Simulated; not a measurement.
This input for HBr was spoiled on purpose:

```yaml
crystal:
  lattice:
    - [0.0, 4.61150099, 4.61150099]
    - [4.61150099, 0.0, 4.61150099]
    - [4.61150099, 4.61150099, 0.0]
  atoms:
    - { symbol: H, position: [0.0, 0.0, 0.0] }
    - { symbol: Br, position: [0.5, 0.5, 0.5] }
basis:
  ecutwfc: 420
  ecutrho_ratio: 4
kpoints:
  mp_grid: { grid: [10, 10, 10] }
hamiltonian:
  xc: pbe
scf:
  occupations: { method: gaussian, width: 0.05 }
  max_iter: 80
output:
  forces: true
  stress: true
```

Launched as:
```sh
dft run input.yaml --threads 2 --pin off --max-ram 2662MiB --backend cpu --events-out ev --progress --plain --runs-dir out
```

What the program printed:

SCF trace (energy estimate counted from the last row):
```
iteration   ΔE (eV)  density residual (eV)
        1    -1.017                 7.88e0
        2    -7.117                 2.57e1
        3    -0.966                 1.29e1
        4    -0.020                8.54e-1
        5    -0.144                 4.03e0
        6    -0.232                 5.03e0
        7    -0.361                 5.92e0
        8    -0.132                 3.86e0
        9    -0.019                7.84e-1
       10    -0.082                 2.86e0
       11  -4.8e-03                1.55e-2
        …         …                      …
       19   5.3e-05                1.54e-4
       20  -3.0e-06                3.95e-4
       21     0.000                9.12e-7
       22     0.000                3.58e-9
```

```
SCF 1 converged in 22 iterations: F = -2794.429171 eV  dr2 = 3.58e-9
SCF converged after 22 iterations
Free energy (F): -2794.429171 eV
E sigma→0 (E₀):  -2794.422940 eV
Entropy (-TS):   -0.012463 eV (-6.231 meV/atom)
Fermi energy:    -5.836974 eV
--- Forces (eV/Å), atoms counted from 1 ---
  atom   1  H      0.00000000     0.00000000     0.00000000
  atom   2  Br     0.00000000     0.00000000     0.00000000
--- Stress (GPa, compression-positive) ---
       -0.509109       0.000000       0.000000
        0.000000      -0.509109       0.000000
        0.000000       0.000000      -0.509109
  P = ⅓ Tr σ = -0.5091 GPa (-5.091 kbar)
```

Q: What is wrong with it?

A: A lattice typed in bohr. Against the sound input: crystal.lattice: changed (the cap on iterations is only a precaution).

The run converged all the same, so nothing but a comparison shows the fault. Its energy lies 1434 meV/atom from the sound one. It ran for 3.8 s on 2 threads of Arm Neoverse V2, on a shared host, peak memory 0.42 GiB. The run before the change (PBE, 420 eV, 10×10×10 mesh) gave:

| run | P (GPa) | gap on the mesh (eV) | cell moment (μB) | largest force component (eV/Å) |
| --- | --- | --- | --- | --- |
| sound | 0.0 | metal | – | 0.000 |
| spoiled | -0.5 | 0 (bands touch) | – | 0.000 |

The chain of runs began from a cell as deposited in COD, expanded in volume.
